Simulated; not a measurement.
Crystal: InSe.

```
CELL_PARAMETERS angstrom
2.00000 1.15470 8.44000
-2.00000 1.15470 8.44000
0.00000 -2.30940 8.44000
ATOMIC_POSITIONS crystal
In 0.88860 0.88860 0.88860
In 0.00000 0.00000 0.00000
Se 0.17190 0.17190 0.17190
Se 0.38350 0.38350 0.38350
```

| Quantity | Value |
| --- | --- |
| Program | unnamed code |
| Task | relaxation of cell and atoms |
| Functional | RPBE |
| Potentials or basis | built-in PAW |
| Cutoff | 420 eV (not typed: the program's choice for these potentials) |
| k mesh | 8 × 8 × 8 |
| Occupations | fermi-dirac, width 0.05 eV |
| Spin | no spin polarisation |

At the start: volume 29.24 Å³/atom.

Task: Where does the relaxation end?

Result: It ends after 13 steps and the volume is 39.10 Å³/atom (+33.7 %); space group R3m (No. 160, to 0.05 Å).

Step by step:
```tsv
step	energy change (eV)	largest force (eV/Å)	volume (Å³)
1	0.0000	0.4013	116.95
2	-0.1937	0.2328	134.50
3	-0.2195	0.1695	138.64
4	-0.2367	0.1007	141.04
5	-0.2440	0.0347	145.09
6	-0.2451	0.0124	145.78
7	-0.2455	0.0037	144.97
8	-0.2543	0.0055	144.97
9	-0.2574	0.0071	147.50
10	-0.2601	0.0157	152.26
11	-0.2603	0.0089	155.12
12	-0.2602	0.0082	156.40
13	-0.2618	0.0082	156.40
```

Final structure:
```cif
data_structure
_symmetry_space_group_name_H-M 'P 1'
_symmetry_Int_Tables_number 1
_cell_length_a 10.7533
_cell_length_b 10.7533
_cell_length_c 10.7533
_cell_angle_alpha 22.255
_cell_angle_beta 22.255
_cell_angle_gamma 22.255
_cell_volume 156.40
loop_
_atom_site_label
_atom_site_type_symbol
_atom_site_fract_x
_atom_site_fract_y
_atom_site_fract_z
_atom_site_occupancy
In1 In 0.89882 0.89882 0.89882 1
In2 In 0.98984 0.98984 0.98984 1
Se1 Se 0.19198 0.19198 0.19198 1
Se2 Se 0.36336 0.36336 0.36336 1
```

Caveat: the volume moved by over 15 %; the plane-wave basis is chosen anew once the cell has moved, so the energies of steps on either side of that aren't comparable; the PAW data sets come from PBE, with cores solved anew for the run's functional, which leaves a small shift of forces and pressure.

Time and hardware: the RPBE cell relaxation behind this (4 atoms in its input) took 4.5 min of wall time on 2 threads of Intel Xeon Platinum 8259CL (Skylake/Cascade Lake), with a peak memory of 0.66 GiB. Command: `dft run input.yaml --threads 2 --pin off --max-ram 5632MiB --backend cpu --events-out ev --progress --plain --runs-dir out`. The host was shared, and the program was a development build.
